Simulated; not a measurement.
# CdHg2: enthalpy against pressure

CdHg2, I4/mmm, a = 4.120 Å, c = 8.837 Å. The structure is a Materials Project entry; whether it is the stable form wasn't checked. The program: PBE, PAW, 420 eV, Γ-centred 14×14×14 mesh on 3 atoms, Gaussian smearing 0.10 eV; no spin polarisation. Cell and atoms are relaxed at each pressure, and no other structure is tried, so the rows at high pressure may lie past a change of phase. y is the enthalpy over the state at zero pressure; there V0 = 25.002 Å³/atom. The pressures are the targets, met within 0.02 GPa.

```
P (GPa) y (eV/atom)
   -2.0      -0.3297
    0.0       0.0000
    2.0       0.3026
    5.0       0.7316
   10.0            ?
   20.0       2.6417
   40.0       4.8854
```

**Question.** Fit y = c1 P + c2 P² + c3 P³ to the other rows, say what c1 and c2 mean, and predict the missing value.

**Answer.** Least squares on the rows shown. y = 0.15504 P − 0.0014793 P² + 1.6419×10⁻⁵ P³. Since dH/dP = V, c1 is V0: 0.15504 eV/GPa × 160.2 = 24.837 Å³ against 25.002; c2 = −V0/(2B0) gives B0 = 52 GPa, where a Birch–Murnaghan fit to the volumes of the same runs (not shown) gives 27 GPa: a cubic over this range folds the higher terms into c2. Above P = −c2/(3 c3) = 30 GPa the cubic's slope, the volume, would rise with pressure, so the form fails there. At P = 10.0 the fit asked for gives 1.4189 eV/atom. The run gave 1.4027 eV/atom, so the fit is 0.0162 eV/atom too high, 0.31 % of the span of the series, against an rms of 0.0073 eV/atom on the fitted rows. With a term in P⁴ added, a fit to the same known rows predicts 1.3857 eV/atom, which misses by about as much or more on the other side: the known rows don't fix the higher terms. Also, this row ran on the mesh 16×16×16, its neighbour on 14×14×14, which can shift it a little.

The mesh isn't the same in all rows (14×14×14, 16×16×16). Spin–orbit coupling is left out, which can shift energies with elements as heavy as these.

Run times: 7 of the runs behind this (inputs of 3 atoms) took 58 s to 2.4 min of wall time each (median 95 s), on one thread (processor not recorded). For example: PBE cell relaxation, 2.4 min. Launch command of the longest: `dft run input.yaml --threads 1 --pin off --max-ram 1331MiB --backend cpu --events-out ev --progress --plain --runs-dir out`. The program was a development build.
